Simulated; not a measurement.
PIr2:

```
Ir P
1.0
     0.00000    2.76750    2.76750
     2.76750    0.00000    2.76750
     2.76750    2.76750    0.00000
Ir P
2 1
Direct
  0.75000 0.75000 0.75000
  0.25000 0.25000 0.25000
  0.00000 0.00000 0.00000
```

| Property | Result |
| --- | --- |
| Program | unnamed code |
| Task | relaxation of cell and atoms |
| Functional | BLYP |
| Potentials or basis | built-in PAW |
| Cutoff | 420 eV (not typed: the program's choice for these potentials) |
| k mesh | 8 × 8 × 8 |
| Occupations | fermi-dirac, width 0.05 eV |
| Spin | no spin polarisation |

At the start: volume 14.13 Å³/atom.

How do energy, volume and symmetry change on relaxing?

It ends after 5 steps and the volume is 15.28 Å³/atom (+8.1 %); space group Fm-3m (No. 225, to 0.05 Å).

The path:
```
step  energy change (eV)  largest force (eV/Å)  volume (Å³)
   1              0.0000                0.0000        42.39
   2             -0.2062                0.0000        46.72
   3             -0.2177                0.0000        45.98
   4             -0.2180                0.0000        45.84
   5             -0.2193                0.0000        45.84
```

Final structure:
```
Ir P
1.0
     0.00000    2.84064    2.84064
     2.84064    0.00000    2.84064
     2.84064    2.84064    0.00000
Ir P
2 1
Direct
  0.75000 0.75000 0.75000
  0.25000 0.25000 0.25000
  0.00000 0.00000 0.00000
```

Caveat: the plane-wave basis is chosen anew once the cell has moved, so the energies of steps on either side of that aren't comparable; the PAW data sets come from PBE, with cores solved anew for the run's functional, which leaves a small shift of forces and pressure.

Time and hardware: the BLYP cell relaxation behind this (3 atoms in its input) needed 4.4 s (wall time) on 2 threads of Intel Xeon Platinum 8175M (Skylake/Cascade Lake), with a peak memory of 0.37 GiB. The command was `dft run input.yaml --threads 2 --pin off --max-ram 5632MiB --backend cpu --events-out ev --progress --plain --runs-dir out`. The host was shared with other jobs. The program was a development build.
